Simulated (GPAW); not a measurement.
# HgTe (Coloradoite) (F-43m) in GPAW: a series of runs

Aim: see how the results for HgTe (Coloradoite) move with the level of theory and the settings. Levels: r2SCAN+D3(BJ), TASK, LDA, PBE+D4. Tasks: equation of state, band structure.

Everything below comes from runs of GPAW 26.7.0. Logs are shortened: lines on timing, memory, paths and dates and some standing lists are left out, and cuts for length are marked. The log counts tension as positive stress, the text compression.

**The experiment to reproduce.**

A printed reference work, monograph reports, for a bulk crystal of HgTe: bulk modulus 43 GPa.

The results are compared with them further down.

## 1. The structure

It takes space group F-43m (No. 216, cubic). The conventional cell has a = 6.429 Å, b = 6.429 Å, c = 6.429 Å, α = 90.00°, β = 90.00°, γ = 90.00°. Hg (site symmetry -43m) is surrounded by 4 Te at 2.78 Å. Around Te (site symmetry -43m) lie 4 Hg at 2.78 Å.

## 2. Equation of state, r2SCAN+D3(BJ)

Contents of run.py:

```python
from ase.calculators.mixing import SumCalculator
from ase.eos import EquationOfState
from ase.io import Trajectory, read
from ase.units import GPa
from dftd3.ase import DFTD3
from gpaw import GPAW, PW

atoms = read('HgTe.xyz')

traj = Trajectory('eos.traj', 'w')
volumes, energies = [], []
for x in [0.94, 0.96, 0.98, 1.0, 1.02, 1.04, 1.06]:
    a = atoms.copy()
    a.set_cell(atoms.cell * x**(1 / 3), scale_atoms=True)
    calc = GPAW(mode=PW(600),
                xc='MGGA_X_R2SCAN+MGGA_C_R2SCAN',
                kpts={'size': (6, 6, 6), 'gamma': True},
                occupations={'name': 'fermi-dirac', 'width': 0.05},
                nbands=18,
                convergence={'density': 1e-05, 'energy': 1e-05},
                maxiter=150,
                txt=f'eos-{x:.2f}.txt')
    a.calc = SumCalculator([calc, DFTD3(method='r2scan', damping='d3bj')])
    energies.append(a.get_potential_energy())
    volumes.append(a.get_volume())
    p = -a.get_stress()[:3].mean() / GPa
    calc.write(f'eos-{x:.2f}.gpw')
    traj.write(a)
    print(f'{x:.2f} {volumes[-1]:10.4f} A^3 {energies[-1]:14.6f} eV {p:9.3f} GPa', flush=True)

v0, e0, B = EquationOfState(volumes, energies, eos='birchmurnaghan').fit()
print(f'V0 = {v0:.4f} A^3, E0 = {e0:.6f} eV, B0 = {B / GPa:.2f} GPa')
```

Contents of HgTe.xyz:

```xyz
2
Lattice="0.0000000000 3.2145000000 3.2145000000 3.2145000000 0.0000000000 3.2145000000 3.2145000000 3.2145000000 0.0000000000" Properties=species:S:1:pos:R:3 pbc="T T T"
Hg     0.0000000000      0.0000000000      0.0000000000
Te     4.8217500000      4.8217500000      4.8217500000
```

Potentials or basis: GPAW PAW data sets (gpaw-data 1.2.1), pw.

Launch:

```
> OMP_NUM_THREADS=1 python run.py
```

What it wrote:

```text
__  _  _
 | _ |_)|_||  |
 |__||  | ||/\| - 26.7.0

Input parameters:
  mode=PW(ecut=600.0),
  convergence={'density': 1e-05, 'energy': 1e-05},
  kpts=MonkhorstPack(size=(6, 6, 6), gamma=True),
  maxiter=150,
  nbands=18,
  occupations=Occupations(name='fermi-dirac', width=0.05),
  xc=XC(name='MGGA_X_R2SCAN+MGGA_C_R2SCAN')

Diagonalizing LCAO Hamiltonian
Converting LCAO to pw mode

                     Te

       Hg

Atoms  # Å, Bohr magnetons
|   | symbol |        x |        y |        z |    initial magnetic moments |
|---|--------|----------|----------|----------|-----------------------------|
| 0 |     Hg | 0.000000 | 0.000000 | 0.000000 | ( 0.0000,  0.0000,  0.0000) |
| 1 |     Te | 4.723319 | 4.723319 | 4.723319 | ( 0.0000,  0.0000,  0.0000) |

Unit cell  # Å
| periodic |        x |        y |        z |  lengths |    angles |
|----------|----------|----------|----------|----------|-----------|
|      yes | 0.000000 | 3.148880 | 3.148880 | 4.453188 | 60.000000 |
|      yes | 3.148880 | 0.000000 | 3.148880 | 4.453188 | 60.000000 |
|      yes | 3.148880 | 3.148880 | 0.000000 | 4.453188 | 60.000000 |

Number of symmetries: 24
Symmetry operations  # r_c * U_cc + t_c -> r_c
|    | kind |            matrix            |
|----|------|------------------------------|
|  0 |  E   |  1, 0, 0,  0, 1, 0,  0, 0, 1 |
|  1 |  σ   |  1, 0, 0,  0, 0, 1,  0, 1, 0 |
|  2 |  σ   |  1, 0,-1,  0, 1,-1,  0, 0,-1 |
|  3 |  C3  |  1, 0,-1,  0, 0,-1,  0, 1,-1 |
|  4 |  C3  |  1,-1, 0,  0,-1, 1,  0,-1, 0 |
|  5 |  σ   |  1,-1, 0,  0,-1, 0,  0,-1, 1 |
|  6 |  σ   |  0, 1, 0,  1, 0, 0,  0, 0, 1 |
|  7 |  C3  |  0, 1, 0,  0, 0, 1,  1, 0, 0 |
|  8 |  C2  |  0, 1,-1,  1, 0,-1,  0, 0,-1 |
|  9 |  S4  |  0, 1,-1,  0, 0,-1,  1, 0,-1 |
| 10 |  C3  |  0, 0, 1,  1, 0, 0,  0, 1, 0 |
| 11 |  σ   |  0, 0, 1,  0, 1, 0,  1, 0, 0 |
| 12 |  S4  |  0, 0,-1,  1, 0,-1,  0, 1,-1 |
| 13 |  C3  |  0, 0,-1,  0, 1,-1,  1, 0,-1 |
| 14 |  S4  |  0,-1, 1,  1,-1, 0,  0,-1, 0 |
| 15 |  C2  |  0,-1, 1,  0,-1, 0,  1,-1, 0 |
| 16 |  C3  |  0,-1, 0,  1,-1, 0,  0,-1, 1 |
| 17 |  S4  |  0,-1, 0,  0,-1, 1,  1,-1, 0 |
| 18 |  S4  | -1, 1, 0, -1, 0, 1, -1, 0, 0 |
| 19 |  C3  | -1, 1, 0, -1, 0, 0, -1, 0, 1 |
| 20 |  C3  | -1, 0, 1, -1, 1, 0, -1, 0, 0 |
| 21 |  S4  | -1, 0, 1, -1, 0, 0, -1, 1, 0 |
| 22 |  σ   | -1, 0, 0, -1, 1, 0, -1, 0, 1 |
| 23 |  C2  | -1, 0, 0, -1, 0, 1, -1, 1, 0 |

BZ-sampling:
  Number of BZ points: 216
  Number of IBZ points: 16

  Monkhorst-Pack size: [6, 6, 6]
  Monkhorst-Pack shift: [0.08333333333333333, 0.08333333333333333, 0.08333333333333333]

K-points  # in reciprocal-cell coordinates
|     |                                coordinates |     weight |
|-----|--------------------------------------------|------------|
|   0 | (  0.00000000,   0.00000000,   0.00000000) | 0.00462963 |
|   1 | (  0.16666667,   0.16666667,   0.00000000) | 0.02777778 |
|   2 | (  0.16666667,   0.16666667,   0.16666667) | 0.03703704 |
|   3 | (  0.33333333,   0.16666667,   0.16666667) | 0.05555556 |
|   4 | (  0.33333333,   0.33333333,  -0.33333333) | 0.05555556 |
|   5 | (  0.33333333,   0.33333333,   0.00000000) | 0.02777778 |
|   6 | (  0.33333333,   0.33333333,   0.16666667) | 0.11111111 |
|   7 | (  0.33333333,   0.33333333,   0.33333333) | 0.03703704 |
|   8 | (  0.50000000,   0.33333333,  -0.33333333) | 0.11111111 |
|   9 | (  0.50000000,   0.33333333,  -0.16666667) | 0.05555556 |
| ... |                                            |            |
|  15 | (  0.50000000,   0.50000000,   0.50000000) | 0.01851852 |

Plane wave coefficients: 2100
Cutoff: 600.0 eV

Spin-components: 1 (collinear spins)
Bands:           18
Projectors:      11
Spin-degeneracy: 2
Datatype:        complex128

Parallelization:
  kpt:    1
  domain: 1
  band:   1

Density:
  Valence electrons: 24.0
  Components: 1
  Grid points: [27 27 27]
  Charge: 0.0  # |e|

Potential:
  Grid points: [27 27 27]

species:
  Hg:
    name:    Mercury
    Z:       80.0
    valence: 18
    core:    62
    charge:  0.0  # [|e|]
    compensation charges:
      type: gauss
      rc: 0.41  # [Å]
      lmax: 2
    cutoffs:
      filter: 2.17  # [Å]
      core: 2.06  # [Å]
    projectors
    | kind |    occ | energy [eV] | rcut [Å] |
    |------|--------|-------------|----------|
    |   6s |  2.000 |      -6.783 |    1.307 |
    |   5p |  6.000 |     -66.572 |    1.291 |
    |   6p |  0.000 |      -1.056 |    1.291 |
    |   5d | 10.000 |      -9.891 |    1.302 |
    |    s |        |      20.429 |    1.307 |
    |    d |        |      17.320 |    1.302 |

    Using partial waves for Hg as LCAO basis

  Te:
    name:    Tellurium
    Z:       52.0
    valence: 6
    core:    46
    charge:  0.0  # [|e|]
    compensation charges:
      type: gauss
      rc: 0.36  # [Å]
      lmax: 2
    cutoffs:
      filter: 2.09  # [Å]
      core: 3.17  # [Å]
    projectors
    | kind |    occ | energy [eV] | rcut [Å] |
    |------|--------|-------------|----------|
    |   5s |  2.000 |     -15.089 |    1.180 |
    |   5p |  4.000 |      -5.955 |    1.196 |
    |    s |        |      12.123 |    1.180 |
    |    p |        |      21.256 |    1.196 |
    |    d |        |       0.000 |    1.238 |

    Using partial waves for Te as LCAO basis

Reference energy: -717946.462161  # eV

eigensolver:
  PPCG
  Converge bands: occupied
  niter=2

density mixing:
  MSR1-Mixer
  Pratt-step length: 0.05
  Maximum mixing coefficient: 0.75
  Old densities: 10
  SVD Regularization: 0.005
  Good broyden scale: 1.0
  Trust region scale: 1.0
  Backstep threshold: 4.0
  History deletion threshold: 6.0
  Fourier metric: weight=20.0, sigma=0.015

occupation numbers:
  Fermi-Dirac:
    width: 0.0500  # eV

poisson solver:
  ecut: 4800.0  # eV

xc functional:
  name: MGGA_X_R2SCAN+MGGA_C_R2SCAN with 2 nearest neighbor stencil

convergence criteria:
- Maximum integral of absolute [dens]ity change: 1e-05 electrons / valence electron
- Maximum [total energy] change in last 3 cyles: 1e-05 eV / valence electron
- Maximum integral of absolute [eigenst]ate change: 4e-08 eV^2 / valence electron
maximum number of iterations: 150

SCF iterations
|iter     | |      energy | eigst |  dens |
|---------|-|-------------|-------|-------|
|iter:   1| |  -40.683712 | -0.00 |       |
|iter:   2| |  -35.986368 | -1.50 | -1.46 |
|iter:   3| |  -35.973334 | -2.32 | -1.49 |
|iter:   4| |  -36.009186 | -2.45 | -1.66 |
|iter:   5| |  -36.036223 | -2.88 | -1.87 |
|iter:   6| |  -36.047676 | -2.97 | -2.16 |
|iter:   7| |  -36.047296 | -4.52 | -2.50 |
|iter:   8| |  -36.046761 | -4.63 | -2.55 |
|iter:   9| |  -36.046622 | -4.88 | -2.71 |
|iter:  10| |  -36.046602c| -5.38 | -3.07 |
|iter:  11| |  -36.046603c| -6.41 | -3.88 |
|iter:  12| |  -36.046603c| -7.84c| -4.70 |
|iter:  13| |  -36.046603c| -8.23c| -5.47c|

Converged in 13 steps
Energy contributions relative to reference atoms: (reference = -717946.462161)

Energy contributions:
  Kinetic:          43.455571
  Coulomb:         -35.995572
  Zero:             -2.338642
  External:          0.000000
  Xc:              -41.167444
  Entropy:          -0.001029
  Spinorbit:         0.000000
  ----------------------------
  Free energy:     -36.047118
  Extrapolated:    -36.046603

dipole moment: (-16.844108, -16.844108, -16.844108)  # |e|*Ang

Fermi level: 5.313
Eigenvalues  # (at kpt = [0.000, 0.000, 0.000])
| band index |      eig [eV] | occ [0-2] |
|------------|---------------|-----------|
|          0 |       -60.300 |     2.000 |
|        ... |               |           |
|          5 |        -3.017 |     2.000 |
|          6 |        -3.017 |     2.000 |
|          7 |        -2.358 |     2.000 |
|          8 |        -2.358 |     2.000 |
|          9 |         5.212 |     1.768 |
|         10 |         5.269 |     1.415 |
|         11 |         5.269 |     1.415 |
|         12 |         5.269 |     1.415 |
|         13 |         9.705 |     0.000 |
|         14 |         9.705 |     0.000 |
|         15 |         9.705 |     0.000 |
|         16 |        12.164 |     0.000 |
|         17 |        15.574 |     0.000 |

No gap
No difference between direct/indirect transitions

Stress tensor  # eV/Ang^3
|         x |         y |         z |
|-----------|-----------|-----------|
| -0.045665 | -0.000000 |  0.000000 |
| -0.000000 | -0.045665 |  0.000000 |
|  0.000000 |  0.000000 | -0.045665 |

# Writing to eos-0.94.gpw (mode='')
```

Wall time 8.8 min (1 thread of Intel Xeon Platinum 8488C (Sapphire Rapids), shared host); peak memory 1.1 GiB.

What came out:

- Equilibrium volume: 35.00 Å³/atom (rough: see the caveat)
- Bulk modulus: 42 GPa (rough)

Energy against volume, from the lowest point:
```
volume (Å³/atom)  energy (meV/atom)
          31.223              66.95
          31.887              43.54
          32.551              25.78
          33.215              13.06
          33.880               4.84
          34.544               0.61
          35.208               0.00
```

Caveat: the PAW data sets were made with another functional, which shifts forces and pressure a little. The run has no spin-orbit coupling, so splittings on Hg, Te are missing.

## 3. Band structure, TASK, spin-orbit coupling, no magnetisation

Contents of run.py:

```python
import numpy as np
from ase.dft.bandgap import bandgap
from ase.io import read, write
from ase.units import GPa
from gpaw import GPAW, PW
from gpaw.spinorbit import soc_eigenstates

atoms = read('HgTe.xyz')

calc = GPAW(mode=PW(600),
            xc='MGGA_X_TASK+LDA_C_PW',
            kpts={'size': (6, 6, 6), 'gamma': True},
            occupations={'name': 'fermi-dirac', 'width': 0.05},
            nbands=18,
            convergence={'density': 1e-05, 'energy': 1e-05},
            maxiter=150,
            txt='gpaw.txt')
atoms.calc = calc
energy = atoms.get_potential_energy()
forces = atoms.get_forces()
stress = atoms.get_stress()
calc.write('gs.gpw')
write('result.traj', atoms)
print(f'Energy: {energy:.6f} eV')
print('Forces (eV/A):')
print(forces.round(4))
print('Stress (GPa):', (stress / GPa).round(3))
print('Fermi level:', round(calc.get_fermi_level(), 4), 'eV')
print(f'Gap: {bandgap(calc)[0]:.4f} eV, direct: {bandgap(calc, direct=True)[0]:.4f} eV')

path = atoms.cell.bandpath('GXWKGLUWLK,UX', npoints=80, eps=1e-4)
bs_calc = calc.fixed_density(kpts=path, symmetry='off', nbands=31,
                             convergence={'bands': 'CBM+6.0', 'eigenstates': 1e-6}, txt='bands.txt')
bs = bs_calc.band_structure()
bs.write('bs.json')
print(f'Gap on the path: {bandgap(bs_calc)[0]:.4f} eV')

soc = soc_eigenstates(bs_calc, theta=0, phi=0, ignore_xc_potential=True)
np.savetxt('soc_bands.dat', soc.eigenvalues(), fmt='%.4f')
mesh = soc_eigenstates('gs.gpw', theta=0, phi=0, ignore_xc_potential=True)
np.savetxt('soc_mesh.dat', mesh.eigenvalues(), fmt='%.4f')
print('Fermi level with spin-orbit coupling:', round(mesh.fermi_level, 4), 'eV')
```

HgTe.xyz is that of step 2.

Potentials or basis: GPAW PAW data sets (gpaw-data 1.2.1), pw.

Launch:

```
> OMP_NUM_THREADS=1 python run.py
```

gpaw.txt:

```text
__  _  _
 | _ |_)|_||  |
 |__||  | ||/\| - 26.7.0

Input parameters:
  mode=PW(ecut=600.0),
  convergence={'density': 1e-05, 'energy': 1e-05},
  kpts=MonkhorstPack(size=(6, 6, 6), gamma=True),
  maxiter=150,
  nbands=18,
  occupations=Occupations(name='fermi-dirac', width=0.05),
  xc=XC(name='MGGA_X_TASK+LDA_C_PW')

Diagonalizing LCAO Hamiltonian
Converting LCAO to pw mode

                      Te

       Hg

Atoms  # Å, Bohr magnetons
|   | symbol |        x |        y |        z |    initial magnetic moments |
|---|--------|----------|----------|----------|-----------------------------|
| 0 |     Hg | 0.000000 | 0.000000 | 0.000000 | ( 0.0000,  0.0000,  0.0000) |
| 1 |     Te | 4.821750 | 4.821750 | 4.821750 | ( 0.0000,  0.0000,  0.0000) |

Unit cell  # Å
| periodic |        x |        y |        z |  lengths |    angles |
|----------|----------|----------|----------|----------|-----------|
|      yes | 0.000000 | 3.214500 | 3.214500 | 4.545989 | 60.000000 |
[... 186 lines left out ...]
Energy contributions:
  Kinetic:          70.689112
  Coulomb:         -62.534216
  Zero:             -1.358918
  External:          0.000000
  Xc:               77.806884
  Entropy:          -0.001048
  Spinorbit:         0.000000
  ----------------------------
  Free energy:      84.601814
  Extrapolated:     84.602338

dipole moment: (-17.512688, -17.512688, -17.512688)  # |e|*Ang

Fermi level: 4.492
Eigenvalues  # (at kpt = [0.000, 0.000, 0.000])
| band index |      eig [eV] | occ [0-2] |
|------------|---------------|-----------|
|          0 |       -62.217 |     2.000 |
|        ... |               |           |
|          5 |        -3.819 |     2.000 |
|          6 |        -3.819 |     2.000 |
|          7 |        -3.211 |     2.000 |
|          8 |        -3.211 |     2.000 |
|          9 |         4.426 |     1.576 |
|         10 |         4.426 |     1.576 |
|         11 |         4.426 |     1.576 |
|         12 |         4.463 |     1.286 |
|         13 |         9.641 |     0.000 |
|         14 |         9.641 |     0.000 |
|         15 |         9.641 |     0.000 |
|         16 |        13.281 |     0.000 |
|         17 |        15.690 |     0.000 |

No gap
No difference between direct/indirect transitions

Forces  # eV/Ang
|       x |       y |       z |
|---------|---------|---------|
| 0.00000 | 0.00000 | 0.00000 |  # Hg   0
| 0.00000 | 0.00000 | 0.00000 |  # Te   1

Stress tensor  # eV/Ang^3
|         x |         y |         z |
|-----------|-----------|-----------|
| -0.047720 | -0.000000 |  0.000000 |
| -0.000000 | -0.047720 |  0.000000 |
|  0.000000 |  0.000000 | -0.047720 |

# Writing to gs.gpw (mode='')
```

stdout:

```text
Energy: 84.602338 eV
Forces (eV/A):
[[0. 0. 0.]
 [0. 0. 0.]]
Stress (GPa): [-7.646 -7.646 -7.646  0.     0.    -0.   ]
Fermi level: 4.4921 eV
Gap: 0.0000 eV, direct: 0.0000 eV
Gap on the path: 0.0000 eV
Fermi level with spin-orbit coupling: 4.7497 eV
```

Run time: 4.3 min. Hardware: 1 thread of Intel Xeon Platinum 8488C (Sapphire Rapids), shared host; peak memory 0.49 GiB.

What came out:

```yaml
Free_energy: 84.6018 eV
Pressure: 7.6 GPa
Band_gap_along_the_path: none (metal or under the smearing width)
```

Levels at the corners of the path, in eV from the Fermi level:
```csv
point,band 21,band 22,band 23,band 24,band 25,band 26,band 27,band 28
Γ,-0.29,-0.29,-0.01,-0.01,-0.01,-0.01,3.95,3.96
X,-2.95,-2.95,-2.78,-2.77,2.30,2.30,3.47,3.47
W,-3.39,-3.16,-3.03,-2.97,3.20,3.66,5.62,5.75
K,-3.49,-3.46,-2.42,-2.39,2.58,2.83,4.91,4.94
Γ,-0.29,-0.29,-0.01,-0.01,-0.01,-0.01,3.95,3.96
L,-1.72,-1.72,-1.10,-1.10,1.09,1.09,5.57,5.57
U,-3.49,-3.46,-2.42,-2.39,2.58,2.83,4.91,4.94
W,-3.39,-3.16,-3.03,-2.97,3.20,3.66,5.62,5.75
L,-1.72,-1.72,-1.10,-1.10,1.09,1.09,5.57,5.57
K,-3.49,-3.46,-2.42,-2.39,2.58,2.83,4.91,4.94
U,-3.49,-3.46,-2.42,-2.39,2.58,2.83,4.91,4.94
X,-2.95,-2.95,-2.78,-2.77,2.30,2.30,3.47,3.47
```

Caveat: spin-orbit coupling was added after a scalar SCF, so levels and gaps hold it while energy, forces, pressure and moments don't; this program's spin-orbit splittings come out too wide for heavy elements; the PAW data sets were made with another functional, which shifts forces and pressure a little.

[end of part 1 of 2]
